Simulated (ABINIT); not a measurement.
# TiTeSe (P3m1) in ABINIT: notebook

The runs below take TiTeSe through single point, with PBE, r2SCAN.

Everything below comes from runs of ABINIT 10.8.3 (patched build). Logs are shortened: lines on timing, memory, paths and dates and some standing lists are left out, and cuts for length are marked. The log counts tension as positive stress, the text compression.

### 1 The structure

The structure is trigonal, space group P3m1 (No. 156). Conventional cell: a = 3.685 Å, b = 3.685 Å, c = 6.635 Å, α = 90.00°, β = 90.00°, γ = 120.00°. Around Te (site symmetry 3m) lie 3 Ti at 2.79 Å. Around Se (site symmetry 3m) lie 3 Ti at 2.54 Å. Ti (site symmetry 3m) has 3 Se at 2.54 Å and 3 Te at 2.79 Å as nearest neighbours.

The cell comes from a database or a generator and needn't be the stable form of this composition.

### 2 Single point, PBE

File run.abi:

```
# Pseudopotentials
pp_dirpath "./"
pseudos "Te_ONCV_PBE-1.2.upf, Se_ONCV_PBE-1.2.upf, Ti_ONCV_PBE-1.2.upf"

# Structure
acell 3*1.0 Angstrom
rprim
     3.6851279116     0.0000000000     0.0000000000
    -1.8425639558     3.1914143876     0.0000000000
     0.0000000000     0.0000000000     6.6347506049
ntypat 3
znucl 52 34 22
natom 3
typat 1 2 3
xcart
     1.8425639560     1.0638047958     1.6697540171
    -0.0000000002     2.1276095918     5.1062213679
     0.0000000000     0.0000000000     6.4935325258 Angstrom

# Plane-wave basis
ecut 39.0

# k points
kptopt 1
ngkpt 6 6 3
nshiftk 1
shiftk 0.0 0.0 0.0

# Exchange and correlation
ixc 11

# Bands and occupations
nband 21
occopt 3
tsmear 0.05 eV

# SCF cycle
nstep 100
tolvrs 1.0e-10

# Output
iomode 3
prtwf 0
prteig 0
prtebands 0
enunit 2
prtden 1
prtvha 1
prtvclmb 1
prtpot 1
prtelf 1
```

Potentials or basis: SG15 NC PBE v1.2.

Run with:

```bash
$ abinit run.abi > log 2>&1
```

run.abo:

```text
.Version 10.8.3 of ABINIT
 Symmetries : space group P3 m 1 (#156); Bravais hP (primitive hexag.)
================================================================================
 Values of the parameters that define the memory need of the present run
     intxc =       0    ionmov =       0      iscf =       7    lmnmax =       6
     lnmax =       6     mgfft =      72  mpssoang =       3    mqgrid =    3525
     natom =       3  nloc_mem =       1    nspden =       1   nspinor =       1
    nsppol =       1      nsym =       6    n1xccc =       0    ntypat =       3
    occopt =       3   xclevel =       2
       mpw =        6145          nfft =      115200          nkpt =          17
================================================================================
================================================================================

--------------------------------------------------------------------------------
------------- Echo of variables that govern the present computation ------------
--------------------------------------------------------------------------------
 -outvars: echo values of preprocessed input variables --------
            acell      1.8897261259E+00  1.8897261259E+00  1.8897261259E+00 Bohr
              amu      1.27600000E+02  7.89600000E+01  4.78800000E+01
             ecut      3.90000000E+01 Hartree
           enunit           2
              ixc          11
         kptrlatt        6    0    0      0    6    0      0    0    3
          kptrlen      3.76135847E+01
            natom           3
            nband          21
            ngfft          40      40      72
             nkpt          17
            nstep         100
             nsym           6
           ntypat           3
           occopt           3
        prtebands           0
           prteig           0
           prtelf           1
           prtpot           1
         prtvclmb           1
           prtvha           1
            prtwf           0
            rprim      3.6851279116E+00  0.0000000000E+00  0.0000000000E+00
                      -1.8425639558E+00  3.1914143876E+00  0.0000000000E+00
                       0.0000000000E+00  0.0000000000E+00  6.6347506049E+00
          spgroup         156
           tolvrs      1.00000000E-10
           tsmear      1.83746611E-03 Hartree
            typat      1  2  3
           xangst      1.8425639560E+00  1.0638047958E+00  1.6697540171E+00
                       1.9999972776E-10  2.1276095917E+00  5.1062213679E+00
                       1.9999985473E-10 -6.6666735920E-11  6.4935325258E+00
            xcart      3.4819412463E+00  2.0102997155E+00  3.1553777900E+00
                       3.7794471073E-10  4.0205994311E+00  9.6493599236E+00
                       3.7794495067E-10 -1.2598187260E-10  1.2270998063E+01
             xred      6.6666666671E-01  3.3333333331E-01  2.5166793999E-01
                       3.3333333338E-01  6.6666666665E-01  7.6961768000E-01
[... 148 lines left out ...]
    3      0.00000000020000    -0.00000000006667     6.49353252580000

 cartesian forces (hartree/bohr) at end:
    1     -0.00000000000000    -0.00000000000000     0.00397871666041
    2     -0.00000000000000    -0.00000000000000    -0.00252980019119
    3     -0.00000000000000    -0.00000000000000    -0.00144891646921
 frms,max,avg= 1.6441625E-03 3.9787167E-03   0.000E+00  0.000E+00 -1.031E-05 h/b

 cartesian forces (eV/Angstrom) at end:
    1     -0.00000000000000    -0.00000000000000     0.20459383671932
    2     -0.00000000000000    -0.00000000000000    -0.13008755622146
    3     -0.00000000000000    -0.00000000000000    -0.07450628049786
 frms,max,avg= 8.4546237E-02 2.0459384E-01   0.000E+00  0.000E+00 -5.301E-04 e/A
 length scales=  1.889726125908  1.889726125908  1.889726125908 bohr
              =  1.000000000000  1.000000000000  1.000000000000 angstroms
 Fermi (or HOMO) energy (hartree) =   0.19333   Average Vxc (hartree)=  -0.35231
 Eigenvalues (hartree) for nkpt=  17  k points:
 kpt#   1, nband= 21, wtk=  0.00926, kpt=  0.0000  0.0000  0.0000 (reduced coord)
  -1.92640   -1.14782   -1.14782   -1.14569   -1.14569   -1.14483   -1.05268   -1.05268
  -1.05176   -0.30194   -0.23034    0.01007    0.10593    0.10593    0.17468    0.20558
   0.20558    0.22387    0.22541    0.22541    0.31465
      occupation numbers for kpt#   1
   2.00000    2.00000    2.00000    2.00000    2.00000    2.00000    2.00000    2.00000
   2.00000    2.00000    2.00000    2.00000    2.00000    2.00000    1.99992    0.00254
   0.00254    0.00000    0.00000    0.00000    0.00000
 prteigrs : prtvol=0 or 1, do not print more k-points.

 Fermi (or HOMO) energy (eV) =   5.26080   Average Vxc (eV)=  -9.58695
 Eigenvalues (   eV  ) for nkpt=  17  k points:
 kpt#   1, nband= 21, wtk=  0.00926, kpt=  0.0000  0.0000  0.0000 (reduced coord)
 -52.42011  -31.23369  -31.23369  -31.17591  -31.17591  -31.15253  -28.64479  -28.64479
 -28.61982   -8.21634   -6.26782    0.27405    2.88241    2.88241    4.75325    5.59417
   5.59417    6.09178    6.13366    6.13366    8.56196
 prteigrs : prtvol=0 or 1, do not print more k-points.

--- !EnergyTerms
iteration_state     : {dtset: 1, }
comment             : Components of total free energy in Hartree
kinetic             :  6.92039550324077E+01
hartree             :  4.90693172295448E+01
xc                  : -1.84893149753768E+01
Ewald energy        : -9.40548576346534E+01
psp_core            :  4.36750581900116E+00
local_psp           : -1.39374436709846E+02
non_local_psp       : -2.53603697168691E+01
internal            : -1.54638200955791E+02
'-kT*entropy'       : -3.79668078123489E-04
total_energy        : -1.54638580623869E+02
total_energy_eV     : -4.20793014588638E+03
band_energy         : -2.14426386961520E+01
...

 Cartesian components of stress tensor (hartree/bohr^3)
  sigma(1 1)= -1.69383453E-06  sigma(3 2)=  0.00000000E+00
  sigma(2 2)= -1.69383431E-06  sigma(3 1)=  0.00000000E+00
  sigma(3 3)= -5.10356458E-05  sigma(2 1)=  0.00000000E+00

-Cartesian components of stress tensor (GPa)         [Pressure=  5.3373E-01 GPa]
- sigma(1 1)= -4.98343323E-02  sigma(3 2)=  0.00000000E+00
- sigma(2 2)= -4.98343260E-02  sigma(3 1)=  0.00000000E+00
- sigma(3 3)= -1.50152054E+00  sigma(2 1)=  0.00000000E+00

== END DATASET(S) ==============================================================
================================================================================

 -outvars: echo values of variables after computation  --------
            acell      1.8897261259E+00  1.8897261259E+00  1.8897261259E+00 Bohr
           etotal     -1.5463858062E+02
            fcart     -0.0000000000E+00 -0.0000000000E+00  3.9787166604E-03
                      -0.0000000000E+00 -0.0000000000E+00 -2.5298001912E-03
                      -0.0000000000E+00 -0.0000000000E+00 -1.4489164692E-03
            rprim      3.6851279116E+00  0.0000000000E+00  0.0000000000E+00
                      -1.8425639558E+00  3.1914143876E+00  0.0000000000E+00
                       0.0000000000E+00  0.0000000000E+00  6.6347506049E+00
           strten     -1.6938345255E-06 -1.6938343140E-06 -5.1035645838E-05
                       0.0000000000E+00  0.0000000000E+00  0.0000000000E+00
           xangst      1.8425639560E+00  1.0638047958E+00  1.6697540171E+00
                       1.9999972776E-10  2.1276095917E+00  5.1062213679E+00
                       1.9999985473E-10 -6.6666735920E-11  6.4935325258E+00
             xred      6.6666666671E-01  3.3333333331E-01  2.5166793999E-01
                       3.3333333338E-01  6.6666666665E-01  7.6961768000E-01
                       4.3827460180E-11 -2.0889401320E-11  9.7871539000E-01
 Calculation completed.
```

Run time: 99 s. Hardware: 1 thread of Intel Xeon Platinum 8488C (Sapphire Rapids), shared host; peak memory 0.12 GiB.

Results:

```yaml
Free_energy: -4207.9301 eV
Pressure: 0.5 GPa
Largest_force: 0.205 eV/Å
Band_gap_on_the_k_mesh: none (metal or under the smearing width)
Valence_electrons_inside_the_program's_atomic_spheres: Te 11.94; Se 3.28; Ti 9.45
```

Forces on the atoms (eV/Å):
```
Te   0.000  0.000  0.205
Se   0.000  0.000 -0.130
Ti   0.000  0.000 -0.075
```

Stress tensor (GPa, compression positive):
```
0.05 0.00 0.00
0.00 0.05 0.00
0.00 0.00 1.50
```

Caveat: this functional lacks dispersion, which binds the layers, so the pressure and a relaxed spacing across them are unreliable.

### 3 Single point, r2SCAN (cell stretched)

File run.abi:

```
# Pseudopotentials
pp_dirpath "./"
pseudos "Te.GGA_PBE-JTH.xml, Se.GGA_PBE-JTH.xml, Ti.GGA_PBE-JTH.xml"

# Structure
acell 3*1.0
rprim
     7.0555230289     0.0000000000     0.0000000000
    -3.5277615145     6.1102621800     0.0000000000
     0.0000000000     0.0000000000    12.7028523317
ntypat 3
znucl 52 34 22
natom 3
typat 1 2 3
xred
     0.6666666667     0.3333333333     0.2516679400
     0.3333333333     0.6666666667     0.7696176800
     0.0000000000     0.0000000000     0.9787153900
chkprim 0
chksymtnons 0
tolsym 1.0e-6

# Plane-wave basis
ecut 16.0
pawecutdg 32.0

# k points
kptopt 1
ngkpt 6 6 3
nshiftk 1
shiftk 0.0 0.0 0.0

# Exchange and correlation
ixc -497498
usekden 1
pawxcdev 0

# Bands and occupations
nband 16
occopt 3
tsmear 0.00183747

# SCF cycle
nstep 100
tolvrs 1.0e-7

# Output
iomode 3
prtwf 0
prtden 0
prteig 0
prtebands 0
enunit 1
```

Potentials or basis: JTH PAW PBE v2.0.

Run with:

```bash
$ abinit run.abi > log 2>&1
```

Run time: 44 s. Hardware: 1 thread of Intel Xeon 6975P-C (Granite Rapids), shared host; peak memory 0.14 GiB.

The run converged. Its results:

```
Free energy                                           : -1095.0679 eV
Pressure                                              : 1.7 GPa
Largest force                                         : 0.323 eV/Å
Band gap on the k mesh                                : none (metal or under the smearing width)
Valence electrons inside the program's atomic spheres : Te 3.13; Se 4.00; Ti 10.01
```

Forces in eV/Å, atoms in the order of the input:
```
Te   0.000  0.000 -0.323
Se   0.000  0.000  0.322
Ti   0.000  0.000  0.001
```

Stress tensor (GPa, compression positive):
```
1.35 0.00 0.00
0.00 1.35 0.00
0.00 0.00 2.33
```

Levels at points of the mesh, in eV from the Fermi level:
| k point | band 8 | band 9 | band 10 | band 11 | band 12 | band 13 | band 14 | band 15 | band 16 |
| --- | --- | --- | --- | --- | --- | --- | --- | --- | --- |
| (0.00, 0.00, 0.00) | -2.64 | -2.64 | -0.71 | 0.28 | 0.28 | 0.62 | 0.62 | 0.81 | 3.07 |
| (0.50, 0.00, 0.00) | -4.11 | -2.97 | -2.72 | -2.44 | -1.19 | 0.07 | 1.05 | 1.37 | 2.73 |

Caveat: totals of a meta-GGA on PAW files have another zero than those of a GGA; the PAW data sets were made with another functional, which shifts forces and pressure a little. The run has no spin-orbit coupling, so splittings on Te are missing.
